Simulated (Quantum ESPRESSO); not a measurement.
# Bi2O3 (P-3m1) in Quantum ESPRESSO: single point with PBE

Aim: the single point of Bi2O3 with PBE.

All numbers are computed with Quantum ESPRESSO 7.5; they aren't measurements. Logs are shortened: lines on timing, memory, paths and dates and some standing lists are left out, and cuts for length are marked.

## (1) Starting point

It takes space group P-3m1 (No. 164, trigonal). Conventional cell: a = 3.854 Å, b = 3.854 Å, c = 5.927 Å, α = 90.00°, β = 90.00°, γ = 120.00°. Bi (site symmetry 3m) has 4 O at 2.30 to 2.34 Å as nearest neighbours. O (site symmetry -3m) has 6 Bi at 2.65 Å as nearest neighbours. O (site symmetry 3m) is surrounded by 4 Bi at 2.30 to 2.34 Å.

Measurements of this composition are mostly on another form, of space group No. 14.

## (2) Single point, PBE

run.py reads:

```python
import numpy as np
from ase.calculators.espresso import Espresso, EspressoProfile
import spglib
from ase import Atoms
from ase.io import read

atoms = read('Bi2O3.cif')
cell, pos, num = spglib.standardize_cell((atoms.cell[:], atoms.get_scaled_positions(), atoms.numbers), to_primitive=True, symprec=1e-4)
atoms = Atoms(numbers=num, cell=cell, scaled_positions=pos, pbc=True)

input_data = {
    'control': {'calculation': 'scf', 'prefix': 'pwscf', 'outdir': './tmp', 'tprnfor': True, 'tstress': True, 'disk_io': 'nowf'},
    'system': {'ecutwfc': 55.0, 'ecutrho': 440.0, 'nbnd': 33, 'occupations': 'smearing', 'smearing': 'fd', 'degauss': 0.00367493},
    'electrons': {'conv_thr': 1e-09, 'electron_maxstep': 120, 'mixing_beta': 0.5},
}
pseudopotentials = {'O': 'O.pbe-n-kjpaw_psl.0.1.UPF', 'Bi': 'Bi_pbe_v1.uspp.F.UPF'}
profile = EspressoProfile(command='pw.x', pseudo_dir='pseudo')
dft = Espresso(profile=profile, input_data=input_data, pseudopotentials=pseudopotentials, kpts=(8, 8, 5), koffset=(0, 0, 0))
atoms.calc = dft

print(f'energy {atoms.get_potential_energy():.8f} eV')
print('forces (eV/A)')
print(np.round(atoms.get_forces(), 6))
print('stress (eV/A^3, Voigt)')
print(np.round(atoms.get_stress(), 8))
print(f'Fermi level {dft.get_fermi_level():.4f} eV')
```

Bi2O3.cif reads:

```cif
data_Bi2O3
_cell_length_a 3.85352317
_cell_length_b 3.85352317
_cell_length_c 5.92725986
_cell_angle_alpha 90.00000000
_cell_angle_beta 90.00000000
_cell_angle_gamma 120.00000000
_space_group_name_H-M_alt 'P-3m1'
_space_group_name_Hall '-P 3 2"'
_space_group_IT_number 164
loop_
_space_group_symop_operation_xyz
'x,y,z'
'-x,-y,-z'
'-y,x-y,z'
'y,-x+y,-z'
'-x+y,-x,z'
'x-y,x,-z'
'y,x,-z'
'-y,-x,z'
'x-y,-y,-z'
'-x+y,y,z'
'-x,-x+y,-z'
'x,x-y,z'
loop_
_atom_site_label
_atom_site_type_symbol
_atom_site_symmetry_multiplicity
_atom_site_Wyckoff_symbol
_atom_site_fract_x
_atom_site_fract_y
_atom_site_fract_z
_atom_site_occupancy
Bi1 Bi 2 d 0.3333333333 0.6666666667 0.2435176500 1
O1 O 1 a 0.0000000000 0.0000000000 0.0000000000 1
O2 O 2 d 0.3333333333 0.6666666667 0.6315187100 1
```

Potentials or basis: SSSP 1.3 efficiency PBE.

Launch:

```sh
$ OMP_NUM_THREADS=1 python run.py
```

Log:

```text
energy -6741.95423828 eV
forces (eV/A)
[[ 0.       -0.       -0.189252]
 [ 0.        0.        0.189252]
 [ 0.        0.        0.      ]
 [ 0.        0.        0.046785]
 [ 0.       -0.       -0.046785]]
stress (eV/A^3, Voigt)
[-0.02649344 -0.02649344 -0.02872456 -0.         -0.         -0.        ]
Fermi level 12.0874 eV
```

espresso.pwi:

```text
&CONTROL
   calculation      = 'scf'
   tstress          = .true.
   tprnfor          = .true.
   outdir           = './tmp'
   prefix           = 'pwscf'
   disk_io          = 'nowf'
   pseudo_dir       = 'pseudo'
/
&SYSTEM
   nbnd             = 33
   ecutwfc          = 55.0
   ecutrho          = 440.0
   occupations      = 'smearing'
   degauss          = 0.00367493
   smearing         = 'fd'
   ntyp             = 2
   nat              = 5
   ibrav            = 0
/
&ELECTRONS
   electron_maxstep = 120
   conv_thr         = 1e-09
   mixing_beta      = 0.5
/
&IONS
/
&CELL
/
&FCP
/
&RISM
/
ATOMIC_SPECIES
Bi 208.9804 Bi_pbe_v1.uspp.F.UPF
O 15.999 O.pbe-n-kjpaw_psl.0.1.UPF

K_POINTS automatic
8 8 5  0 0 0

CELL_PARAMETERS angstrom
3.85352317000000 0.00000000000000 0.00000000000000
-1.92676158500000 3.33724895929194 0.00000000000000
0.00000000000000 0.00000000000000 5.92725986000000

ATOMIC_POSITIONS angstrom
Bi 0.0000000000 2.2248326395 1.4433923920  
Bi 1.9267615850 1.1124163198 4.4838674680  
O 0.0000000000 0.0000000000 0.0000000000  
O 0.0000000000 2.2248326395 3.7431755006  
O 1.9267615850 1.1124163198 2.1840843594
```

espresso.pwo:

```text
This program is part of the open-source Quantum ESPRESSO suite
     for quantum simulation of materials; please cite
         "P. Giannozzi et al., J. Phys.:Condens. Matter 21 395502 (2009);
         "P. Giannozzi et al., J. Phys.:Condens. Matter 29 465901 (2017);
         "P. Giannozzi et al., J. Chem. Phys. 152 154105 (2020);
     in publications or presentations arising from this work. More details at

Warning: card &CELL ignored
Warning: card &FCP ignored
Warning: card &RISM ignored

     file O.pbe-n-kjpaw_psl.0.1.UPF: wavefunction(s)  2P renormalized
     Message from routine setup:
     using ibrav=0 with symmetry is DISCOURAGED, use correct ibrav instead

     G-vector sticks info
     --------------------
     sticks:   dense  smooth     PW     G-vecs:    dense   smooth      PW
     Sum        1615     805    241                80301    28385    4469

     Using Slab Decomposition

     bravais-lattice index     =            0
     lattice parameter (alat)  =       7.2821  a.u.
     unit-cell volume          =     514.3955 (a.u.)^3
     number of atoms/cell      =            5
     number of atomic types    =            2
     number of electrons       =        48.00
     number of Kohn-Sham states=           33
     kinetic-energy cutoff     =      55.0000  Ry
     charge density cutoff     =     440.0000  Ry
     scf convergence threshold =      1.0E-09
     mixing beta               =       0.5000
     number of iterations used =            8  plain     mixing
     Exchange-correlation= SLA  PW   PBX  PBC
                           (   1   4   3   4   0   0   0)

     celldm(1)=   7.282103  celldm(2)=   0.000000  celldm(3)=   0.000000
     celldm(4)=   0.000000  celldm(5)=   0.000000  celldm(6)=   0.000000

     crystal axes: (cart. coord. in units of alat)
               a(1) = (   1.000000   0.000000   0.000000 )
               a(2) = (  -0.500000   0.866025   0.000000 )
               a(3) = (   0.000000   0.000000   1.538140 )

     reciprocal axes: (cart. coord. in units 2 pi/alat)
               b(1) = (  1.000000  0.577350 -0.000000 )
               b(2) = (  0.000000  1.154701  0.000000 )
               b(3) = (  0.000000 -0.000000  0.650136 )

[... 89 lines left out ...]

     Initial potential from superposition of free atoms

     starting charge      45.9999, renormalised to      48.0000

     negative rho (up, down):  8.650E-02 0.000E+00
     Starting wfcs are   30 randomized atomic wfcs +    3 random wfcs

     Self-consistent Calculation

     iteration #  1     ecut=    55.00 Ry     beta= 0.50
     Davidson diagonalization with overlap
     ethr =  1.00E-02,  avg # of iterations =  6.5

     negative rho (up, down):  7.953E-02 0.000E+00
[... 37 lines left out ...]
     total energy              =    -495.52430292 Ry
     estimated scf accuracy    <       0.00112926 Ry

     iteration #  6     ecut=    55.00 Ry     beta= 0.50
     Davidson diagonalization with overlap
     c_bands:  1 eigenvalues not converged
     ethr =  2.35E-06,  avg # of iterations =  8.4

     negative rho (up, down):  8.074E-02 0.000E+00

     total energy              =    -495.52452154 Ry
     estimated scf accuracy    <       0.00010075 Ry
[... 37 lines left out ...]
     iteration # 11     ecut=    55.00 Ry     beta= 0.50
     Davidson diagonalization with overlap
     ethr =  3.23E-11,  avg # of iterations =  2.0

     negative rho (up, down):  8.084E-02 0.000E+00

     End of self-consistent calculation

          k = 0.0000 0.0000 0.0000 (  3561 PWs)   bands (ev):

   -11.3044 -11.1710 -11.1642 -11.1642 -11.1597 -11.1597 -11.1427 -11.1427
   -11.0765 -11.0765  -7.8346  -5.7578  -5.2633   1.5592   3.4011   6.8643
     7.4483   7.4483   8.7951   8.7951   9.2908   9.2908   9.3942  11.0417
    13.7207  15.6741  15.6741  16.0694  16.0694  16.9966  20.5804  22.2723
    22.2809
[... 307 lines left out ...]
   -11.3320 -11.2980 -11.1852 -11.1574 -11.1483 -11.1192 -11.1084 -11.1012
   -11.0887 -11.0771  -6.5925  -5.8953  -4.9790   0.6251   1.6607   5.8836
     6.8819   7.4073   7.7232   8.4718   9.2339   9.8441  10.0928  10.9363
    13.3297  15.5937  16.2146  16.3849  16.9625  17.6625  20.3466  21.9045
    23.4820

     the Fermi energy is    12.0874 ev

!    total energy              =    -495.52454014 Ry
     estimated scf accuracy    <          1.8E-10 Ry
     smearing contrib. (-TS)   =      -0.00000001 Ry
     internal energy E=F+TS    =    -495.52454013 Ry

     The total energy is F=E-TS. E is the sum of the following terms:
     one-electron contribution =     -88.30592359 Ry
     hartree contribution      =      80.81228375 Ry
     xc contribution           =    -151.69565951 Ry
     ewald contribution        =    -307.75720925 Ry
     one-center paw contrib.   =     -28.57803153 Ry

     convergence has been achieved in  11 iterations

     negative rho (up, down):  8.084E-02 0.000E+00

     Forces acting on atoms (cartesian axes, Ry/au):

     atom    1 type  1   force =     0.00000000   -0.00000000   -0.00736072
     atom    2 type  1   force =     0.00000000    0.00000000    0.00736072
     atom    3 type  2   force =     0.00000000    0.00000000    0.00000000
     atom    4 type  2   force =     0.00000000    0.00000000    0.00181966
     atom    5 type  2   force =     0.00000000   -0.00000000   -0.00181966

     Total force =     0.010723     Total SCF correction =     0.000040

     Computing stress (Cartesian axis) and pressure

     negative rho (up, down):  8.084E-02 0.000E+00
          total   stress  (Ry/bohr**3)                   (kbar)     P=       43.64
   0.00028855   0.00000000   0.00000000           42.45        0.00        0.00
   0.00000000   0.00028855   0.00000000            0.00       42.45        0.00
   0.00000000   0.00000000   0.00031285            0.00        0.00       46.02

=------------------------------------------------------------------------------=
   JOB DONE.
=------------------------------------------------------------------------------=
```

It took 1.7 min on 1 thread of Arm Neoverse V1, shared host; peak memory 0.38 GiB.

Results:

```
Free energy            : -6741.9548 eV
Pressure               : 4.4 GPa
Largest force          : 0.189 eV/Å
Band gap on the k mesh : 1.32 eV, indirect (least direct gap 1.75 eV)
```

Forces on the atoms (eV/Å):
```
Bi   0.000  0.000 -0.189
Bi   0.000  0.000  0.189
O    0.000  0.000  0.000
O    0.000  0.000  0.047
O    0.000  0.000 -0.047
```

Stress tensor (GPa, compression positive):
```
4.24 0.00 0.00
0.00 4.24 0.00
0.00 0.00 4.60
```

Levels at points of the mesh, in eV from the valence-band top:
| k point | band 22 | band 23 | band 24 | band 25 | band 26 | band 27 |
| --- | --- | --- | --- | --- | --- | --- |
| (0.00, 0.00, 0.00) | -2.15 | -2.04 | -0.39 | 2.28 | 4.24 | 4.24 |
| (0.00, -0.50, 0.00) | -2.02 | -1.68 | 0.00 | 2.88 | 4.23 | 5.22 |

Caveat: spin-orbit coupling is left out, which as a rule narrows the gap of such compounds by several tenths of an eV; an odd mesh through Γ misses points on the zone boundary, where band edges often lie.
